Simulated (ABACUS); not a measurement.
# AgI (Iodargyrite) (P6_3mc) in ABACUS: a series of runs

One crystal, AgI (Iodargyrite), is run at these levels: PBEsol; tasks: band structure, equation of state.

Program: ABACUS 3.10.1. These are calculated values, not measurements. Logs are shortened: lines on timing, memory, paths and dates and some standing lists are left out, and cuts for length are marked.

### 1 The structure

It takes space group P6_3mc (No. 186, hexagonal). The conventional cell has a = 4.590 Å, b = 4.590 Å, c = 7.520 Å, α = 90.00°, β = 90.00°, γ = 120.00°. I (site symmetry 3m) has 4 Ag at 2.78 to 2.82 Å as nearest neighbours. Ag (site symmetry 3m) is surrounded by 4 I at 2.78 to 2.82 Å.

### 2 Band structure, PBEsol

Input file INPUT:

```
INPUT_PARAMETERS
suffix              AgI
calculation         nscf
basis_type          pw
pseudo_dir          ./
symmetry            -1
dft_functional      pbesol
ecutwfc             82.0
pseudo_rcut         7
nspin               1
nbands              38
ks_solver           dav
smearing_method     fd
smearing_sigma      0.00367493
scf_thr             1e-08
scf_nmax            100
mixing_type         broyden
mixing_beta         0.7
init_chg            file
pw_diag_thr         1e-07
out_band            1
kpar                4
```

Input file STRU:

```
ATOMIC_SPECIES
I 126.9045 I.upf
Ag 107.8682 Ag.upf

LATTICE_CONSTANT
1.8897261246

LATTICE_VECTORS
4.5900000000 0.0000000000 0.0000000000
-2.2950000000 3.9750566034 0.0000000000
0.0000000000 0.0000000000 7.5200000000

ATOMIC_POSITIONS
Direct

I
0.0
2
0.3333333333 0.6666666667 0.5000000000 1 1 1
0.6666666667 0.3333333333 0.0000000000 1 1 1

Ag
0.0
2
0.3333333333 0.6666666667 0.1300000000 1 1 1
0.6666666667 0.3333333333 0.6300000000 1 1 1
```

Input file KPT:

```
K_POINTS
12
Line
0.00000000 0.00000000 0.00000000 10 // G
0.50000000 0.00000000 0.00000000 10 // M
0.33333333 0.33333333 0.00000000 10 // K
0.00000000 0.00000000 0.00000000 10 // G
0.00000000 0.00000000 0.50000000 10 // A
0.50000000 0.00000000 0.50000000 10 // L
0.33333333 0.33333333 0.50000000 10 // H
0.00000000 0.00000000 0.50000000 1 // A
0.50000000 0.00000000 0.50000000 10 // L
0.50000000 0.00000000 0.00000000 1 // M
0.33333333 0.33333333 0.00000000 10 // K
0.33333333 0.33333333 0.50000000 1 // H
```

Potentials or basis: PseudoDojo NC SR 0.5 PBE standard, plane waves.

Command:

```
$ OMP_NUM_THREADS=1 mpirun -np 4 abacus > log
```

running log:

```text
ABACUS v3.10.1

               Atomic-orbital Based Ab-initio Computation at UStc

 ------------------------------------------------------------------------------------

 READING GENERAL INFORMATION
                           global_out_dir = OUT.AgI/
                           global_in_card = INPUT
                               pseudo_dir = ./
                              orbital_dir =
                                    DSIZE = 4
                                    GSIZE = 1

 READING UNITCELL INFORMATION
                                    ntype = 2
                  lattice constant (Bohr) = 1.88973
              lattice constant (Angstrom) = 1

 READING ATOM TYPE 1
                               atom label = I
                      L=0, number of zeta = 1
                      L=1, number of zeta = 1
                      L=2, number of zeta = 1
             number of atom for this type = 2

 READING ATOM TYPE 2
                               atom label = Ag
                      L=0, number of zeta = 1
                      L=1, number of zeta = 1
                      L=2, number of zeta = 1
             number of atom for this type = 2

                        TOTAL ATOM NUMBER = 4
DIRECT COORDINATES
    atom                   x                   y                   z     mag                  vx                  vy                  vz
taud_I1            0.3333333333        0.6666666667        0.5000000000  0.0000        0.0000000000        0.0000000000        0.0000000000
taud_I2            0.6666666667        0.3333333333        0.0000000000  0.0000        0.0000000000        0.0000000000        0.0000000000
taud_Ag1            0.3333333333        0.6666666667        0.1300000000  0.0000        0.0000000000        0.0000000000        0.0000000000
taud_Ag2            0.6666666667        0.3333333333        0.6300000000  0.0000        0.0000000000        0.0000000000        0.0000000000

                          Volume (Bohr^3) = 925.914
                             Volume (A^3) = 137.206

 Lattice vectors: (Cartesian coordinate: in unit of a_0)
                +4.59                  +0                  +0
               -2.295            +3.97506                  +0
                   +0                  +0               +7.52
 Reciprocal vectors: (Cartesian coordinate: in unit of 2 pi/a_0)
            +0.217865           +0.125784                  -0
                   -0           +0.251569                  -0
                   +0                  -0           +0.132979
 The esolver type has been set to : ksdft_pw

                PAO radial cut off (Bohr) = 7

 Read in pseudopotential file is I.upf
                     pseudopotential type = NC
          exchange-correlation functional = PBE
                 nonlocal core correction = 1
                        valence electrons = 7
                                     lmax = 3
                           number of zeta = 2
                     number of projectors = 8
                           L of projector = 0
                           L of projector = 0
                           L of projector = 1
                           L of projector = 1
                           L of projector = 2
                           L of projector = 2
                           L of projector = 3
                           L of projector = 3
 XC functional updated to : pbesol
          exchange-correlation functional = PBESOL
                PAO radial cut off (Bohr) = 7

 Read in pseudopotential file is Ag.upf
                     pseudopotential type = NC
          exchange-correlation functional = PBE
                 nonlocal core correction = 1
                        valence electrons = 19
                                     lmax = 2
                           number of zeta = 4
                     number of projectors = 6
                           L of projector = 0
                           L of projector = 0
                           L of projector = 1
                           L of projector = 1
                           L of projector = 2
                           L of projector = 2
 XC functional updated to : pbesol
          exchange-correlation functional = PBESOL
     initial pseudo atomic orbital number = 28

 SETUP THE ELECTRONS NUMBER
             electron number of element I = 7
       total electron number of element I = 14
            electron number of element Ag = 19
      total electron number of element Ag = 38
            AUTOSET number of electrons:  = 52
                           occupied bands = 26
                                   NBANDS = 38
                                   NLOCAL = 36

%%%%%%%%%%%%%%%%%%%%%%%%%%%%%%%%%%%%%%%%%%%%%%%%%%%%%%%%%%%%%%%%%%%%%%%%%%%%%%%%%%%%%%%%%%%%%%%%%%%%%%%%%%
 Warning: the number of valence electrons in pseudopotential > 11 for Ag: [Kr] 4d10 5s1
[... 45 lines left out ...]
      29  0.06666667  0.06666667  0.00000000  1.0000
      30  0.03333333  0.03333333  0.00000000  1.0000
[... 63 further k points ...]

           k-point number in this process = 24
       minimum distributed K point number = 23

[... K-POINTS CARTESIAN COORDINATES: 24 rows ...]

[... K-POINTS DIRECT COORDINATES: 24 rows ...]

 SETUP PLANE WAVES FOR WAVE FUNCTIONS
     energy cutoff for wavefunc (unit:Ry) = 82
              fft grid for wave functions = [ 50, 50, 81 ]
                    number of plane waves = 13549
                         number of sticks = 475

 PARALLEL PW FOR WAVE FUNCTIONS
     PROC   COLUMNS(POT)             PW
        1            475          13549
 --------------- sum -------------------
        1            475          13549

 SETUP NONLOCAL PSEUDOPOTENTIALS IN PLANE WAVE BASIS
 I non-local projectors:
 projector 1 L=0
 projector 2 L=0
 projector 3 L=1
 projector 4 L=1
 projector 5 L=2
 projector 6 L=2
 projector 7 L=3
 projector 8 L=3
 Ag non-local projectors:
 projector 1 L=0
 projector 2 L=0
 projector 3 L=1
 projector 4 L=1
 projector 5 L=2
 projector 6 L=2
      TOTAL NUMBER OF NONLOCAL PROJECTORS = 100

 Init Non-Local PseudoPotential table :
 Init Non-Local-Pseudopotential done.

                                     npwx = 11646

 Make real space PAO into reciprocal space.
       max mesh points in Pseudopotential = 701
     dq(describe PAO in reciprocal space) = 0.01
                                    max q = 1091

 number of pseudo atomic orbitals for I is 2
WARNING: norm of atomic wavefunction # 1 of atomic type I is 0.999992, renormalized
WARNING: norm of atomic wavefunction # 2 of atomic type I is 0.99941, renormalized

 number of pseudo atomic orbitals for Ag is 4
WARNING: norm of atomic wavefunction # 3 of atomic type Ag is 0.999964, renormalized
WARNING: norm of atomic wavefunction # 4 of atomic type Ag is 0.994037, renormalized

 -------------------------------------------
 NONSELF-CONSISTENT
 -------------------------------------------
                                 init_chg = file
 try to read charge from file
 Read in the charge density: OUT.AgI//AgI-CHARGE-DENSITY.restart

 PW ALGORITHM --------------- ION=   1  ELEC=   1--------------------------------

 k(1/93) Iter steps (avg)=19 threshold=1e-07

 k(2/93) Iter steps (avg)=20 threshold=1e-07

 k(3/93) Iter steps (avg)=19 threshold=1e-07

 k(4/93) Iter steps (avg)=18 threshold=1e-07

 k(5/93) Iter steps (avg)=18 threshold=1e-07
 k(6/93) Iter steps (avg)=16 threshold=1e-07
 k(7/93) Iter steps (avg)=16 threshold=1e-07
 k(8/93) Iter steps (avg)=15 threshold=1e-07
 k(9/93) Iter steps (avg)=16 threshold=1e-07
 k(10/93) Iter steps (avg)=18 threshold=1e-07
 k(11/93) Iter steps (avg)=20 threshold=1e-07
 k(12/93) Iter steps (avg)=22 threshold=1e-07
 k(13/93) Iter steps (avg)=20 threshold=1e-07
 k(14/93) Iter steps (avg)=18 threshold=1e-07
 k(15/93) Iter steps (avg)=20 threshold=1e-07
 k(16/93) Iter steps (avg)=19 threshold=1e-07
 k(17/93) Iter steps (avg)=17 threshold=1e-07
 k(18/93) Iter steps (avg)=17 threshold=1e-07
 k(19/93) Iter steps (avg)=16 threshold=1e-07
 k(20/93) Iter steps (avg)=16 threshold=1e-07

 k(21/93) Iter steps (avg)=16 threshold=1e-07
 k(22/93) Iter steps (avg)=16 threshold=1e-07
 k(23/93) Iter steps (avg)=18 threshold=1e-07
 k(24/93) Iter steps (avg)=19 threshold=1e-07
[... levels at 24 k points of this process ...]

 Density error is 0.00000000000
                          Error Threshold = 1.00000000000e-07
----------------------------------------------------------
     Energy           Rydberg                 eV
----------------------------------------------------------
 E_KohnSham     -670.9542575958      -9128.8010006630
 E_KS(sigma->0) -670.9542575664      -9128.8010002620
 E_Harris       -670.9542575958      -9128.8010006630
 E_band         -63.6638865500       -866.1916139053
 E_one_elec     -471.9553008963      -6421.2812934944
 E_Hartree      249.1745983141       3390.1943339325
 E_xc           -107.6014451368      -1463.9927668947
 E_Ewald        -340.5721098178      -4633.7212734045
 E_entropy(-TS) -0.0000000589        -0.0000008019
 E_descf        0.0000000000         0.0000000000
 E_exx          0.0000000000         0.0000000000
 E_Fermi        0.4544939546         6.1837074890
----------------------------------------------------------

 charge density convergence is achieved
 final etot is -9128.8010007 eV
 EFERMI = 6.1837074890 eV

 STATE ENERGY(eV) AND OCCUPATIONS    NSPIN == 1
 1/24 kpoint (Cartesian) = 0.0000 0.0000 0.0000 (11597 pws)
       1       -85.0480      0.0215054
       2       -85.0479      0.0215054
       3       -48.5693      0.0215054
       4       -48.5690      0.0215054
       5       -48.5622      0.0215054
       6       -48.5622      0.0215054
[... 30 lines left out ...]
      37        14.1533    1.28671e-71
      38        14.9783    8.79102e-79

 2/24 kpoint (Cartesian) = 0.010893 0.0062892 0.0000 (11613 pws)
       1       -85.0480      0.0215054
       2       -85.0480      0.0215054
       3       -48.5693      0.0215054
       4       -48.5690      0.0215054
       5       -48.5622      0.0215054
       6       -48.5622      0.0215054
[... 30 lines left out ...]
      37        14.3841    1.27184e-73
      38        15.1404    3.43398e-80
[... 118 lines left out ...]
      37        15.1836    1.44568e-80
      38        16.1474    6.14723e-89

 6/24 kpoint (Cartesian) = 0.054466 0.031446 0.0000 (11622 pws)
       1       -85.0480      0.0215054
       2       -85.0480      0.0215054
       3       -48.5693      0.0215054
       4       -48.5690      0.0215054
       5       -48.5623      0.0215054
       6       -48.5622      0.0215054
[... 30 lines left out ...]
      37        15.0318    3.00985e-79
      38        16.2717        0.00000

[... levels at 18 further k points ...]

 --------------------------------------------
 !FINAL_ETOT_IS -9128.801000662974 eV
 --------------------------------------------

 Output bands in file: OUT.AgI/BANDS_1.dat
```

Wall time 64 s (4 MPI ranks of AMD EPYC 7R43 (Zen 3), shared host); peak memory 1.4 GiB.

What came out:

```yaml
Band_gap_along_the_path: 1.23 eV, direct
```

Levels at the corners of the path, in eV from the Fermi level:
| point | band 22 | band 23 | band 24 | band 25 | band 26 | band 27 | band 28 | band 29 | band 30 | band 31 |
| --- | --- | --- | --- | --- | --- | --- | --- | --- | --- | --- |
| Γ | -1.40 | -1.40 | -0.68 | -0.64 | -0.64 | 0.59 | 1.92 | 5.02 | 5.02 | 5.16 |
| M | -3.25 | -2.87 | -2.46 | -1.71 | -1.32 | 2.59 | 2.85 | 4.04 | 5.15 | 5.45 |
| K | -3.26 | -3.24 | -2.19 | -2.19 | -1.93 | 3.56 | 3.80 | 3.80 | 6.02 | 6.05 |
| Γ | -1.40 | -1.40 | -0.68 | -0.64 | -0.64 | 0.59 | 1.92 | 5.02 | 5.02 | 5.16 |
| A | -2.37 | -1.03 | -1.03 | -1.03 | -1.03 | 1.92 | 1.92 | 4.91 | 4.91 | 5.34 |
| L | -3.47 | -1.90 | -1.90 | -1.89 | -1.89 | 2.48 | 2.48 | 4.15 | 4.15 | 6.59 |
| H | -3.43 | -2.58 | -2.58 | -1.79 | -1.79 | 3.18 | 3.18 | 4.89 | 4.89 | 5.21 |
| A | -2.37 | -1.03 | -1.03 | -1.03 | -1.03 | 1.92 | 1.92 | 4.91 | 4.91 | 5.34 |
| L | -3.47 | -1.90 | -1.90 | -1.89 | -1.89 | 2.48 | 2.48 | 4.15 | 4.15 | 6.59 |
| M | -3.25 | -2.87 | -2.46 | -1.71 | -1.32 | 2.59 | 2.85 | 4.04 | 5.15 | 5.45 |
| K | -3.26 | -3.24 | -2.19 | -2.19 | -1.93 | 3.56 | 3.80 | 3.80 | 6.02 | 6.05 |
| H | -3.43 | -2.58 | -2.58 | -1.79 | -1.79 | 3.18 | 3.18 | 4.89 | 4.89 | 5.21 |

Caveat: the density is read from an earlier self-consistent run, whose mesh may be coarse; the potentials were made for another functional, which shifts forces and pressure; spin-orbit coupling is left out, which moves the levels of the heavy elements.

### 3 Equation of state, PBEsol, 32.24 Å³/atom (volume scaled by 0.94)

Input file run_abacus.py:

```python
"""ABACUS run from a structure file: ASE reads it, the script writes STRU, KPT and INPUT."""
import re
import subprocess
from ase.io import read
from ase.units import Bohr

atoms = read("AgI.xyz")
atoms = atoms[(-atoms.numbers).argsort(kind="stable")]  # ABACUS lists atoms element by element
pseudo = {'I': 'I.upf', 'Ag': 'Ag.upf'}
orbital = {}
magmoms = None
kmesh = [6, 6, 3]
params = {
    'suffix': 'AgI',
    'calculation': 'scf',
    'basis_type': 'pw',
    'pseudo_dir': './',
    'symmetry': 1,
    'dft_functional': 'pbesol',
    'ecutwfc': 82,
    'pseudo_rcut': 7,
    'nspin': 1,
    'nbands': 32,
    'ks_solver': 'dav',
    'smearing_method': 'fd',
    'smearing_sigma': 0.00367493,
    'scf_thr': 1e-08,
    'scf_nmax': 100,
    'mixing_type': 'broyden',
    'mixing_beta': 0.7,
    'cal_force': 1,
    'cal_stress': 1,
    'kpar': 4,
}

symbols = atoms.get_chemical_symbols()
elements = list(dict.fromkeys(symbols))
lines = ["ATOMIC_SPECIES"] + [f"{e} {atoms.get_masses()[symbols.index(e)]:.4f} {pseudo[e]}" for e in elements]
if orbital:
    lines += ["", "NUMERICAL_ORBITAL"] + [orbital[e] for e in elements]
lines += ["", "LATTICE_CONSTANT", f"{1 / Bohr:.10f}", "", "LATTICE_VECTORS"]
lines += [" ".join(f"{x:.10f}" for x in v) for v in atoms.cell]
lines += ["", "ATOMIC_POSITIONS", "Direct"]
for e in elements:
    lines += ["", e, "0.0", str(symbols.count(e))]
    for i, p in enumerate(atoms.get_scaled_positions(wrap=False)):
        if symbols[i] == e:
            mag = "" if magmoms is None else " mag " + " ".join(str(x) for x in (magmoms[i] if isinstance(magmoms[i], list) else [magmoms[i]]))
            lines.append(" ".join(f"{x:.10f}" for x in p) + " 1 1 1" + mag)
open("STRU", "w").write("\n".join(lines) + "\n")
open("KPT", "w").write("K_POINTS\n0\nGamma\n%d %d %d 0 0 0\n" % tuple(kmesh))
open("INPUT", "w").write("INPUT_PARAMETERS\n" + "".join(f"{k:<20s}{v}\n" for k, v in params.items()))

done = subprocess.run(['mpirun', '-np', '4', 'abacus'])
if done.returncode:
    raise SystemExit(done.returncode)
log = open("OUT.AgI/running_scf.log").read()
print("final energy (eV):", re.findall(r"FINAL_ETOT_IS (\S+)", log))
```

Input file AgI.xyz:

```xyz
4
Lattice="4.4963002390 0.0000000000 0.0000000000 -2.2481501195 3.8939102300 0.0000000000 0.0000000000 0.0000000000 7.3664875375" Properties=species:S:1:pos:R:3 pbc="T T T"
I     -0.0000000002      2.5959401535      3.6832437688
I      2.2481501197      1.2979700765      0.0000000000
Ag    -0.0000000002      2.5959401535      0.9576433799
Ag     2.2481501197      1.2979700765      4.6408871486
```

Potentials or basis: PseudoDojo NC SR 0.5 PBE standard, plane waves.

Command:

```
$ OMP_NUM_THREADS=1 python run_abacus.py > log
```

It took 28 s on 4 MPI ranks of AMD EPYC 7R43 (Zen 3), shared host; peak memory 0.96 GiB.

Results (log left out):

```yaml
Free_energy: -9129.3218 eV
Pressure: 1.5 GPa
Largest_force: 0.103 eV/Å
Band_gap_on_the_k_mesh: 1.23 eV, direct
```

Caveat: the potentials were made for another functional, which shifts forces and pressure; spin-orbit coupling is left out, which moves the levels of the heavy elements.

### 4 Equation of state, PBEsol, 33.62 Å³/atom (volume scaled by 0.98)

run_abacus.py is that of step 3.

Input file AgI.xyz:

```xyz
4
Lattice="4.5591937027 0.0000000000 0.0000000000 -2.2795968513 3.9483775673 0.0000000000 0.0000000000 0.0000000000 7.4695286806" Properties=species:S:1:pos:R:3 pbc="T T T"
I     -0.0000000002      2.6322517117      3.7347643403
I      2.2795968516      1.3161258556      0.0000000000
Ag    -0.0000000002      2.6322517117      0.9710387285
Ag     2.2795968516      1.3161258556      4.7058030688
```

Command:

```
$ OMP_NUM_THREADS=1 python run_abacus.py > log
```

Wall time 33 s (4 MPI ranks of AMD EPYC 7R43 (Zen 3), shared host); peak memory 0.88 GiB.

It converged, with:

| Quantity | Value |
| --- | --- |
| Free energy | -9129.3451 eV |
| Pressure | -0.1 GPa |
| Largest force | 0.087 eV/Å |
| Band gap on the k mesh | 1.23 eV, direct |

Caveat: the potentials were made for another functional, which shifts forces and pressure; spin-orbit coupling is left out, which moves the levels of the heavy elements.

### 5 Equation of state, PBEsol, 34.99 Å³/atom (volume scaled by 1.02)

run_abacus.py is that of step 4.

Input file AgI.xyz:

```xyz
4
Lattice="4.6203982369 0.0000000000 0.0000000000 -2.3101991184 4.0013822488 0.0000000000 0.0000000000 0.0000000000 7.5698027759" Properties=species:S:1:pos:R:3 pbc="T T T"
I     -0.0000000002      2.6675881660      3.7849013880
I      2.3101991187      1.3337940828      0.0000000000
Ag    -0.0000000002      2.6675881660      0.9840743609
Ag     2.3101991187      1.3337940828      4.7689757488
```

Command:

```
$ OMP_NUM_THREADS=1 python run_abacus.py > log
```

Run time: 41 s. Hardware: 4 MPI ranks of AMD EPYC 7R43 (Zen 3), shared host; peak memory 0.92 GiB.

The run converged. Its results:

```yaml
Free_energy: -9129.3207 eV
Pressure: -1.3 GPa
Largest_force: 0.073 eV/Å
Band_gap_on_the_k_mesh: 1.23 eV, direct
```

Caveat: the potentials were made for another functional, which shifts forces and pressure; spin-orbit coupling is left out, which moves the levels of the heavy elements.

### 6 Equation of state, PBEsol, 36.36 Å³/atom (volume scaled by 1.06)

run_abacus.py is that of step 5.

Input file AgI.xyz:

```xyz
4
Lattice="4.6800228549 0.0000000000 0.0000000000 -2.3400114275 4.0530186827 0.0000000000 0.0000000000 0.0000000000 7.6674884246" Properties=species:S:1:pos:R:3 pbc="T T T"
I     -0.0000000003      2.7020124553      3.8337442123
I      2.3400114277      1.3510062274      0.0000000000
Ag    -0.0000000003      2.7020124553      0.9967734952
Ag     2.3400114277      1.3510062274      4.8305177075
```

Potentials or basis: PseudoDojo NC SR 0.5 PBE standard, plane waves.

Command:

```
$ OMP_NUM_THREADS=1 python run_abacus.py > log
```

It took 41 s on 4 MPI ranks of AMD EPYC 7R43 (Zen 3), shared host; peak memory 0.96 GiB.

It converged, with:

| Item | Value |
| --- | --- |
| Free energy | -9129.2598 eV |
| Pressure | -2.3 GPa |
| Largest force | 0.060 eV/Å |
| Band gap on the k mesh | 1.23 eV, direct |

Caveat: the potentials were made for another functional, which shifts forces and pressure; spin-orbit coupling is left out, which moves the levels of the heavy elements.

### 7 Equation of state, PBEsol

This step only gathers the single runs of the series.

What came out:

```yaml
Equilibrium_volume: 33.54 Å³/atom
Bulk_modulus_at_fixed_shape_and_positions: 34 GPa
Pressure_derivative_of_the_bulk_modulus: "5.5 (rough: it moves with the points fitted)"
```

Energy against volume, from the lowest point:
```csv
volume (Å³/atom),energy (meV/atom)
32.243,5.84
33.616,0.00
34.988,6.10
36.360,21.33
```

Caveat: the cell was scaled at fixed shape and fractional positions, which overstates the stiffness of a crystal with free parameters, most of all of layers and chains; the potentials were made for another functional, which shifts forces and pressure.
